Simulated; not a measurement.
The system is Fe.

```
Fe
1.0
     2.43416    0.00000    0.00000
    -1.21708    2.10804    0.00000
     0.00000    0.00000    3.84193
Fe
2
Direct
  0.66667 0.33333 0.75000
  0.33333 0.66667 0.25000
```

This isn't the form of Fe at room conditions, which is bcc.

Base run:

- Program: an electronic-structure code
- Functional: PBEsol
- Potentials or basis: built-in PAW
- Cutoff: 420 eV (not typed: the program's choice for these potentials)
- k mesh: 10 × 10 × 6
- Occupations: fermi-dirac, width 0.05 eV
- Spin: collinear spin, ferromagnetic start
- Starting moments: [0.75, 0.75] μB
- Fixed moment: 1.5 μB

Its results: pressure 4.2 GPa; site moments Fe +0.75 μB.

The run is repeated on the same cell with these changes: fixed moment from 1.5 μB to 6 μB; moments at the start from [0.75, 0.75] to [3.0, 3.0]. What comes out?

Pressure 67.8 GPa; site moments Fe +2.88 μB.

Caveats: the total moment is fixed, so each spin has its own Fermi level; the PAW data sets come from PBE, with cores solved anew for the run's functional, which leaves a small shift of forces and pressure; the thresholds are loose for stress; the pressure on the cell as given is tens of GPa (some runs).

Timing: of two timed runs behind this (PBEsol single point; inputs of 2 atoms), the shorter took 2 s of wall time and the longer 2.5 s, on 2 threads of Arm Neoverse V1. Launch command: `dft run input.yaml --threads 2 --pin off --max-ram 5632MiB --backend cpu --events-out ev --progress --plain --runs-dir out`. The hosts were shared with other jobs. The program was a development build.
